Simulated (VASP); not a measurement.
Input of a VASP 6.6.1 run:

Contents of INCAR:

```
ALGO = Fast ; EDIFF = 1E-6
ENCUT = 520 ; GGA = PE
ISIF = 2 ; ISMEAR = 0
LASPH = T ; LCHARG = F
LREAL = F ; LWAVE = F
NBANDS = 12 ; NELM = 100
PREC = Accurate ; SIGMA = 0.1
```

File KPOINTS:

```
k-points
0
Gamma
  6 6 6
```

File POSCAR:

```
H4C
1.0
   -2.4789247500      2.4789247500      2.4789247500
    2.4789247500     -2.4789247500      2.4789247500
    2.4789247500      2.4789247500     -2.4789247500
H C
4 1
Direct
    0.0000000000      0.0000000000      0.7463128600
    0.7463128600      0.0000000000      0.0000000000
    0.0000000000      0.7463128600      0.0000000000
    0.2536871400      0.2536871400      0.2536871400
    0.0000000000      0.0000000000      0.0000000000
```

Potentials or basis: VASP PAW PBE potentials, release 64 (H, C).

Command:

```bash
$ cat potpaw_PBE.64/H/POTCAR potpaw_PBE.64/C/POTCAR > POTCAR
$ mpirun -np 1 vasp_std > vasp.out
```

Estimate the pressure.

0.8 GPa.

What does it give for the largest force?

0.233 eV/Å.

What does it give for the band gap on the k mesh?

7.69 eV, direct.

Forces in eV/Å, atoms in the order of the input:
```
H   -0.135 -0.135  0.135
H    0.135 -0.135 -0.135
H   -0.135  0.135 -0.135
H    0.135  0.135  0.135
C    0.000  0.000  0.000
```

A k mesh can miss the band edges. PBE gaps usually lie below the measured ones, often by a third to a half.

The PBE single point behind this (5 atoms in its input) took 11 s on one MPI rank of Intel Xeon Platinum 8259CL (Skylake/Cascade Lake). The host was shared, so the time is rough.
